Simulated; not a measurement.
TlSbTe2:

```
Tl Te Sb
1.0
     2.21250    1.27739    7.76767
    -2.21250    1.27739    7.76767
     0.00000   -2.55477    7.76767
Tl Te Sb
1 2 1
Direct
  0.00000 0.00000 0.00000
  0.75700 0.75700 0.75700
  0.24300 0.24300 0.24300
  0.50000 0.50000 0.50000
```

Base run:

```yaml
Program: an electronic-structure code
Functional: HSE06 form with a typed share of exact exchange
Potentials_or_basis: built-in PAW
Cutoff: "420 eV (not typed: the program's choice for these potentials)"
k_mesh: 4 × 4 × 4
Occupations: fermi-dirac, width 0.05 eV
Spin: no spin polarisation
```

Its results: band gap on the k mesh 0.23 eV, direct; pressure 0.1 GPa; largest force 0.546 eV/Å.

Q: The run is repeated on the same cell with these changes: screening (1/å) from 0.2 to 0.3. What comes out?

A: Band gap on the k mesh 0.16 eV, direct; pressure 0.2 GPa; largest force 0.509 eV/Å.

Caveats: spin-orbit coupling is left out, which as a rule narrows the gap of such compounds by several tenths of an eV; the PAW data sets come from PBE, with cores solved anew for the run's functional, which leaves a small shift of forces and pressure; the thresholds are loose for stress.

A k mesh can miss the band edges.

Timing: of two timed runs behind this (inputs of 4 atoms), the shorter took 76 s of wall time and the longer 79 s, on 2 threads of AMD EPYC 7R13 (Zen 3). Launch command: `dft run input.yaml --threads 2 --pin off --max-ram 5632MiB --backend cpu --events-out ev --progress --plain --runs-dir out`. The hosts were shared with other jobs. The program was a development build.
